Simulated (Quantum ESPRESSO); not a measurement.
**SbAs under changes of volume**

One of the cells (26.599 Å³/atom); the others are scaled copies at fixed shape and fractional positions:

```xyz
2
Lattice="2.0327 1.1736 3.7166 -2.0327 1.1736 3.7166 0.0000 -2.3472 3.7166" Properties=species:S:1:pos:R:3 pbc="T T T"
Sb    0.0000    0.0000    8.5954
As    0.0000    0.0000    2.5544
```

The cell is a database's computed one.

* Program: Quantum ESPRESSO 7.5
* Functional: PBEsol
* Potentials or basis: PseudoDojo 0.4.1 SR PBEsol standard
* Cutoff: 1143 eV
* Density cutoff: 4572 eV
* k mesh: 8 × 8 × 8
* Occupations: fermi-dirac, width 0.05 eV
* Spin: no spin polarisation

| volume (Å³/atom) | energy over the lowest point (meV/atom) | pressure (GPa) | largest force (eV/Å) |
| --- | --- | --- | --- |
| 25.003 | 6.86 | 2.5 | 0.526 |
| 25.535 | ? | ? | ? |
| 26.067 | 0.00 | -0.4 | 0.242 |
| 26.599 | 3.38 | -1.7 | 0.117 |
| 27.131 | 10.71 | -2.8 | 0.002 |
| 27.663 | 21.56 | -3.8 | 0.106 |
| 28.194 | 35.56 | -4.7 | 0.207 |

Question: What does the run at 25.535 Å³/atom give?

Answer: Energy over the lowest point 1.00 meV/atom; pressure 1.0 GPa; largest force 0.378 eV/Å.

Worked out: A Birch-Murnaghan fit of order 3 (a polynomial in V^(-2/3)) to the other rows has its minimum at 25.91 Å³/atom with B0 = V·E''(V) = 66 GPa and B' = 4.3 at fixed shape and positions, which overstates the stiffness. It gives 0.99 meV/atom at 25.535 Å³/atom, against the run's 1.00, and -dE/dV = 1.0 GPa, against 1.0.

Energies are extrapolated to zero smearing.

Run times: 7 timed runs behind this (PBEsol single point; inputs of 2 atoms) took 1.8 to 2.3 min of wall time each (median 2.3 min), on one thread of Arm Neoverse V1. Launch command: `OMP_NUM_THREADS=1 pw.x -in pw.in > pw.out`. The hosts were shared with other jobs, which can slow a run.
